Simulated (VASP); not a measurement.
# Ni (Fm-3m) in VASP: further runs

Runs on Ni. Level: PBE. Tasks: single point.

All numbers are computed with VASP 6.6.1; they aren't measurements. Logs are shortened: lines on timing, memory, paths and dates and some standing lists are left out, and cuts for length are marked.

## Step 1: The structure

The structure is cubic, space group Fm-3m (No. 225). Conventional cell: a = 3.511 Å, b = 3.511 Å, c = 3.511 Å, α = 90.00°, β = 90.00°, γ = 90.00°. Ni (site symmetry m-3m) is surrounded by 12 Ni at 2.48 Å.

## Step 2: Single point, PBE

Contents of INCAR:

```
PREC = Accurate ; ENCUT = 520
EDIFF = 1E-7 ; ISMEAR = 0
SIGMA = 0.1 ; LREAL = F
LASPH = T ; NELM = 60
ALGO = Normal ; ISIF = 2
LWAVE = F ; LCHARG = F
GGA = PE ; NBANDS = 11
```

Contents of KPOINTS:

```
Automatic mesh
0
Gamma
  20 20 20
```

Contents of POSCAR:

```
Ni                                      
1.0
   -0.0000000000      1.7557115533      1.7557115533
    1.7557115533      0.0000000000      1.7557115533
    1.7557115533      1.7557115533      0.0000000000
  Ni            
     1
Direct
     0.0000000000000000    0.0000000000000000    0.0000000000000000
```

Potentials or basis: VASP PAW PBE potentials, release 64 (Ni).

Run with:

```sh
> cat potpaw_PBE.64/Ni/POTCAR > POTCAR
> mpirun -np 1 vasp_std > vasp.out
```

OUTCAR:

```text
PREC = Accurate
   ENCUT = 520
   EDIFF = 1E-7
   ISMEAR = 0
   LREAL = F
   LASPH = T
   NELM = 60
   ISIF = 2
   GGA = PE

 ion  position               nearest neighbor table
   1  0.000  0.000  0.000-

  LATTYP: Found a face centered cubic cell.
 ALAT       =     3.5114231066

  Lattice vectors:

 A1 = (   0.0000000000,   1.7557115533,   1.7557115533)
 A2 = (   1.7557115533,   0.0000000000,   1.7557115533)
 A3 = (   1.7557115533,   1.7557115533,   0.0000000000)

Analysis of symmetry for initial positions (statically):
=====================================================================
 Subroutine PRICEL returns:
 Original cell was already a primitive cell.

 Routine SETGRP: Setting up the symmetry group for a
 face centered cubic supercell.

 Subroutine GETGRP returns: Found 48 space group operations
 (whereof 48 operations were pure point group operations)
 out of a pool of 48 trial point group operations.

The static configuration has the point symmetry O_h .

Analysis of symmetry for dynamics (positions and initial velocities):
=====================================================================
 Subroutine PRICEL returns:
 Original cell was already a primitive cell.

 Routine SETGRP: Setting up the symmetry group for a
 face centered cubic supercell.

 Subroutine GETGRP returns: Found 48 space group operations
 (whereof 48 operations were pure point group operations)
 out of a pool of 48 trial point group operations.

The dynamic configuration has the point symmetry O_h .

 Subroutine INISYM returns: Found 48 space group operations
 (whereof 48 operations are pure point group operations),
 and found     1 'primitive' translations

----------------------------------------------------------------------------------------

                                     Primitive cell

  volume of cell :      10.8240

  direct lattice vectors                    reciprocal lattice vectors
     0.000000000  1.755711553  1.755711553    -0.284784821  0.284784821  0.284784821
     1.755711553  0.000000000  1.755711553     0.284784821 -0.284784821  0.284784821
     1.755711553  1.755711553  0.000000000     0.284784821  0.284784821 -0.284784821

  length of vectors
     2.482951090  2.482951090  2.482951090     0.493261779  0.493261779  0.493261779

  position of ions in fractional coordinates (direct lattice)
     0.000000000  0.000000000  0.000000000

  ion indices of the primitive-cell ions
   primitive index   ion index
                 1           1

----------------------------------------------------------------------------------------

 KPOINTS: Automatic mesh

Automatic generation of k-mesh.
 Grid dimensions read from file:
 generate k-points for:   20   20   20

 Generating k-lattice:

  Cartesian coordinates                     Fractional coordinates (reciprocal lattice)
    -0.014239241  0.014239241  0.014239241     0.050000000  0.000000000  0.000000000
     0.014239241 -0.014239241  0.014239241     0.000000000  0.050000000  0.000000000
     0.014239241  0.014239241 -0.014239241     0.000000000  0.000000000  0.050000000

  Length of vectors
     0.024663089  0.024663089  0.024663089

  Shift w.r.t. Gamma in fractional coordinates (k-lattice)
     0.000000000  0.000000000  0.000000000

 Subroutine IBZKPT returns following result:
 ===========================================

 Found    256 irreducible k-points:

 Following reciprocal coordinates:
            Coordinates               Weight
  0.000000  0.000000  0.000000      1.000000
  0.050000  0.000000  0.000000      8.000000
  0.100000  0.000000  0.000000      8.000000
  0.150000  0.000000  0.000000      8.000000
  0.200000  0.000000  0.000000      8.000000
  0.250000  0.000000  0.000000      8.000000
[... 16 lines left out ...]
 -0.400000  0.050000  0.000000     24.000000
 -0.350000  0.050000  0.000000     24.000000
 [... further k-points ...]
   k-points           NKPTS =    256   k-points in BZ     NKDIM =    256   number of bands    NBANDS=     11
   number of dos      NEDOS =    301   number of ions     NIONS =      1
   total plane-waves  NPLWV =   5832
   dimension x,y,z NGX =    18 NGY =   18 NGZ =   18
   dimension x,y,z NGXF=    36 NGYF=   36 NGZF=   36
   ions per type =               1
   NGX,Y,Z   is equivalent  to a cutoff of  12.05, 12.05, 12.05 a.u.
   NGXF,Y,Z  is equivalent  to a cutoff of  24.10, 24.10, 24.10 a.u.
 SYSTEM =  unknown system
   PREC   = accura    normal or accurate (medium, high low for compatibility)
   ISTART =      0    job   : 0-new  1-cont  2-samecut
   ICHARG =      2    charge: 1-file 2-atom 10-const
   ISPIN  =      1    spin polarized calculation?
   LNONCOLLINEAR =      F non collinear calculations
   LSORBIT =      F    spin-orbit coupling
   LASPH  =      T    aspherical Exc in radial PAW
   ENCUT  =  520.0 eV  38.22 Ry    6.18 a.u.   4.62  4.62  4.62*2*pi/ulx,y,z
   NELM   =     60;   NELMIN=  2; NELMDL= -5     # of ELM steps
   EDIFF  = 0.1E-06   stopping-criterion for ELM
   LREAL  =      F    real-space projection
   EDIFFG = 0.1E-05   stopping-criterion for IOM
   NSW    =      0    number of steps for IOM
   IBRION =     -1    ionic relax: 0-MD 1-quasi-New 2-CG
   NFREE  =      0    steps in history (QN), initial steepest desc. (CG)
   ISIF   =      2    stress and relaxation
   ISYM   =      2    0-nonsym 1-usesym 2-fastsym
   POTIM  = 0.5000    time-step for ionic-motion
   TEBEG  =    0.0;   TEEND  =   0.0 temperature during run
   PSTRESS=    0.0 pullay stress
   NELECT =      10.0000    total number of electrons
   NUPDOWN=      -1.0000    fix difference up-down
   EMIN   =  10.00;   EMAX   =-10.00  energy-range for DOS
   EFERMI =   0.00;   METHOD = LEGACY
   ISMEAR =     0;   SIGMA  =   0.10  broadening in eV -4-tet -1-fermi 0-gaus
   EFERMI_NEDOS =   21; number of points for ismear=-14 and -15
   IALGO  =     38    algorithm
   IMIX   =      4    mixing-type and parameters
     AMIX     =   0.40;   BMIX     =  1.00
     AMIX_MAG =   1.60;   BMIX_MAG =  1.00
  volume/ion in A,a.u.               =      10.82        73.04
  Fermi-wavevector in a.u.,A,eV,Ry     =   1.594453  3.013079 34.589815  2.542280
  Thomas-Fermi vector in A             =   2.692525
   LORBIT       =      0    0 simple, 1 ext, 2 COOP (PROOUT), +10 PAW based schemes
   GGA     = PE    functional components
   LHFCALC =     F    Hartree Fock is set to
   AEXX    =    0.0000 exact exchange contribution
   IVDW    =     0    specifies the selected vdW correction
   LEPSILON=     F    determine dielectric tensor
   LRPA    =     F    only Hartree local field effects (RPA)
 non-spin polarized calculation
 Gauss-broadening in eV      SIGMA  =   0.10
  energy-cutoff  :      520.00
  volume of cell :       10.82
 maximum number of plane-waves:       303
   NGX =  9   NGY =  9   NGZ =  9

 number of electron      10.0000012 magnetization

 Free energy of the ion-electron system (eV)
  ---------------------------------------------------
  ext. energy  EPLUGINS =         0.00000000
  ---------------------------------------------------
  free energy    TOTEN  =        -5.42354223 eV

  energy without entropy =       -5.40453470  energy(sigma->0) =       -5.41403847

 E-fermi :   9.2517     XC(G=0): -13.2843

 val. band max:        9.2480772007   @ k =  -0.4000   0.3500   0.1000
 cond. band min:       9.2547223476   @ k =  -0.4500   0.3000   0.0000
 fundamental gap:      0.0066451468
 Fermi energy:         9.2517272013

 k-point     1 :       0.0000    0.0000    0.0000
  band No.  band energies     occupation
      1       0.3857      2.00000
      2       7.3976      2.00000
      3       7.3976      2.00000
      4       7.3976      2.00000
      5       8.5033      2.00000
      6       8.5033      2.00000
      7      33.1346      0.00000
      8      37.1087      0.00000
      9      37.1087      0.00000
     10      37.1087      0.00000
     11      40.1283      0.00000

 k-point     2 :       0.0500    0.0000    0.0000
  band No.  band energies     occupation
      1       0.4841      2.00000
      2       7.3703      2.00000
      3       7.4204      2.00000
      4       7.4204      2.00000
      5       8.4933      2.00000
      6       8.4933      2.00000
      7      32.8605      0.00000
      8      35.7439      0.00000
      9      36.8739      0.00000
     10      36.8739      0.00000
     11      40.4746      0.00000

 k-point     3 :       0.1000    0.0000    0.0000
  band No.  band energies     occupation
      1       0.7761      2.00000
      2       7.2943      2.00000
      3       7.4813      2.00000
      4       7.4813      2.00000
      5       8.4705      2.00000
      6       8.4705      2.00000
      7      31.4698      0.00000
      8      34.4641      0.00000
      9      36.3783      0.00000
     10      36.3783      0.00000
     11      41.2394      0.00000

 k-point     4 :       0.1500    0.0000    0.0000
  band No.  band energies     occupation
      1       1.2509      2.00000
      2       7.1875      2.00000
      3       7.5566      2.00000
      4       7.5566      2.00000
      5       8.4578      2.00000
      6       8.4578      2.00000
      7      29.0838      0.00000
      8      34.0228      0.00000
      9      35.8551      0.00000
     10      35.8551      0.00000
     11      41.1757      0.00000
[... 239 lines left out ...]
 k-point    22 :      -0.4500    0.0500    0.0000
  band No.  band energies     occupation
      1       4.8524      2.00000
      2       7.3153      2.00000
      3       7.3918      2.00000
      4       8.4628      2.00000
      5       9.1981      1.55176
      6       9.8197      0.00000
      7      15.6641      0.00000
      8      31.0846      0.00000
      9      33.2755      0.00000
     10      33.9546      0.00000
     11      37.6446      0.00000

 k-point    23 :      -0.4000    0.0500    0.0000
  band No.  band energies     occupation
      1       4.7111      2.00000
      2       7.3581      2.00000
      3       7.4237      2.00000
      4       8.0282      2.00000
      5       9.0783      1.98580
      6       9.4998      0.00045
      7      16.9247      0.00000
      8      31.0845      0.00000
      9      33.3042      0.00000
     10      34.6809      0.00000
     11      37.4269      0.00000

 k-point    24 :      -0.3500    0.0500    0.0000
  band No.  band energies     occupation
      1       4.3624      2.00000
      2       7.4220      2.00000
      3       7.4614      2.00000
      4       7.4823      2.00000
      5       8.9055      2.00000
      6       9.2369      1.16649
      7      18.7581      0.00000
      8      31.1755      0.00000
      9      33.5725      0.00000
     10      35.5160      0.00000
     11      37.4478      0.00000

 [... further k-points ...]

------------------------ aborting loop because EDIFF is reached ----------------------------------------

  FORCE on cell =-STRESS in cart. coord.  units (eV):
  Direction    XX          YY          ZZ          XY          YZ          ZX
  --------------------------------------------------------------------------------------
  -------------------------------------------------------------------------------------
  Total        0.0003863      0.0003863      0.0003863      0.0000000     -0.0000000      0.0000000
  in kB        0.0571855      0.0571855      0.0571855      0.0000000     -0.0000000      0.0000000
  external PRESSURE =       0.0571855 kB  Pullay stress =       0.0000000 kB

 VOLUME and BASIS-vectors are now :
 -----------------------------------------------------------------------------
  energy-cutoff  :      520.00
  volume of cell :       10.82
      direct lattice vectors                 reciprocal lattice vectors
     0.000000000  1.755711553  1.755711553    -0.284784821  0.284784821  0.284784821
     1.755711553  0.000000000  1.755711553     0.284784821 -0.284784821  0.284784821
     1.755711553  1.755711553  0.000000000     0.284784821  0.284784821 -0.284784821

 POSITION                                       TOTAL-FORCE (eV/Angst)
 -----------------------------------------------------------------------------------
      0.00000      0.00000      0.00000         0.000000      0.000000     -0.000000
 -----------------------------------------------------------------------------------
    total drift:                                0.000000     -0.000000     -0.000000

  FREE ENERGIE OF THE ION-ELECTRON SYSTEM (eV)
  ---------------------------------------------------
  free  energy   TOTEN  =        -5.4235422338 eV

  energy  without entropy=       -5.4045346975  energy(sigma->0) =       -5.41403847
```

It took 28 s on 1 thread of Intel Xeon Platinum 8259CL at 2.50GHz (Skylake/Cascade Lake), shared host; peak memory 0.14 GiB.

Results:

* Free energy: -5.4235 eV
* Pressure: 0.0 GPa
* Band gap on the k mesh: none (metal or under the smearing width)

Levels at points of the mesh, in eV from the Fermi level:
```tsv
k point	band 1	band 2	band 3	band 4	band 5	band 6	band 7	band 8	band 9	band 10
(0.00, 0.00, 0.00)	-8.87	-1.85	-1.85	-1.85	-0.75	-0.75	23.88	27.86	27.86	27.86
(0.50, 0.00, 0.00)	-4.44	-1.90	-1.90	-0.14	-0.01	-0.01	6.12	22.38	25.01	25.01
(0.50, 0.50, 0.00)	-4.29	-3.70	-0.02	0.18	0.18	2.63	9.59	15.08	15.08	20.08
```

Caveat: the run has no spin polarisation. Spin polarisation is off, so any magnetic state and its effect on volume and gap are missing.

## Step 3: Single point, PBE (a relaxed cell with its volume scaled by 0.97)

INCAR is that of step 2.

KPOINTS is that of step 2.

Contents of POSCAR:

```
Ni                                      
1.0
   -0.0000000000      1.7379758806      1.7379758806
    1.7379758806      0.0000000000      1.7379758806
    1.7379758806      1.7379758806      0.0000000000
  Ni            
     1
Direct
     0.0000000000000000    0.0000000000000000    0.0000000000000000
```

Potentials or basis: VASP PAW PBE potentials, release 64 (Ni).

Run with:

```sh
> cat potpaw_PBE.64/Ni/POTCAR > POTCAR
> mpirun -np 1 vasp_std > vasp.out
```

It took 31 s on 1 thread of Intel Xeon Platinum 8259CL at 2.50GHz (Skylake/Cascade Lake), shared host; peak memory 0.14 GiB.

Results (log left out):

- Free energy: -5.4171 eV
- Pressure: 6.6 GPa
- Band gap on the k mesh: none (metal or under the smearing width)

Levels at points of the mesh, in eV from the Fermi level:
```
           k point  band 1  band 2  band 3  band 4  band 5  band 6  band 7  band 8  band 9  band 10
(0.00, 0.00, 0.00)   -9.08   -1.94   -1.94   -1.94   -0.78   -0.78   24.14   28.35   28.35    28.35
(0.50, 0.00, 0.00)   -4.61   -1.99   -1.99   -0.20   -0.01   -0.01    6.33   22.62   25.54    25.54
(0.50, 0.50, 0.00)   -4.49   -3.87   -0.02    0.19    0.19    2.64    9.86   15.36   15.36    20.47
```

Caveat: the run has no spin polarisation.

(Part 1 of 2 ends here.)
